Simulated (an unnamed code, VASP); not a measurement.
One calculation of TiH2, two programs

INCAR

```
  PREC = Accurate
  ENCUT = 520
  EDIFF = 1E-7
  ISMEAR = -1
  SIGMA = 0.05
  LREAL = False
  LASPH = True
  NELM = 100
  ALGO = Normal
  ISIF = 2
  LWAVE = False
  LCHARG = False
  GGA = PE
  NBANDS = 14
```

Contents of KPOINTS:

```
Automatic mesh
0
Gamma
  12 12 12
```

Contents of POSCAR:

```
TiH2
1.0
   -1.6175089882      1.6175089882      2.1615755881
    1.6175089882     -1.6175089882      2.1615755881
    1.6175089882      1.6175089882     -2.1615755881
Ti H
1 2
Direct
    0.0000000000      0.0000000000      0.0000000000
    0.2500000000      0.7500000000      0.5000000000
    0.7500000000      0.2500000000      0.5000000000
```

The input input.yaml:

```yaml
crystal:
  lattice:
    - [-1.6175089882, 1.6175089882, 2.1615755881]
    - [1.6175089882, -1.6175089882, 2.1615755881]
    - [1.6175089882, 1.6175089882, -2.1615755881]
  atoms:
    - { symbol: Ti, position: [0.0, 0.0, 0.0] }
    - { symbol: H, position: [0.25, 0.75, 0.5] }
    - { symbol: H, position: [0.75, 0.25, 0.5] }
hamiltonian:
  xc: pbe
  pseudopotentials: { kind: paw }
kpoints:
  mp_grid: { grid: [12, 12, 12] }
scf:
  occupations: { method: fermi_dirac, width: 0.05 }
output:
  forces: true
  stress: true
  eigenvalues: true
```

Change from the starting cell: volume scaled by 1.04.

Alike in both runs: task single point; functional PBE; k mesh 12 × 12 × 12; occupations fermi-dirac, width 0.05 eV; no spin polarisation.

```csv
,VASP,unnamed code
version,VASP 6.6.1,unnamed code
potentials or method,"VASP PAW PBE potentials, release 64 (Ti_sv, H)",unnamed-code PAW
plane-wave cutoff (eV),520,420
valence electrons in the cell,14,14
```

|  | VASP | unnamed code | unnamed code less VASP |
| --- | --- | --- | --- |
| gap on the k mesh at the Fermi level (eV) | none | none | - |
| pressure (GPa) | -6.0 | -6.0 | +0.02 |
| largest component of the traceless stress (GPa) | 0.13 | 0.13 | +0.005 |

A gap of «none» marks a metal or a gap that the smearing closes. With one functional, cell and mesh, what is left measures potentials, basis and numerics.

Time and hardware:

|  | VASP | unnamed code |
| --- | --- | --- |
| wall time | not given | 2.1 s |
| run on | 1 core | 1 thread |
| processor | Intel Xeon Platinum 8488C (Sapphire Rapids) | Intel Xeon at 2.3 GHz |
| launch command | `mpirun -np 1 vasp_std > vasp.out` | `dft run input.yaml --threads 1 --pin off --max-ram 3584MiB --backend cpu --events-out ev --progress --plain --runs-dir out` |

Each run was timed once on a shared host, so it is rough. A time includes anything else that the run computed. The unnamed code was a development build. These times show the scale of the cost.
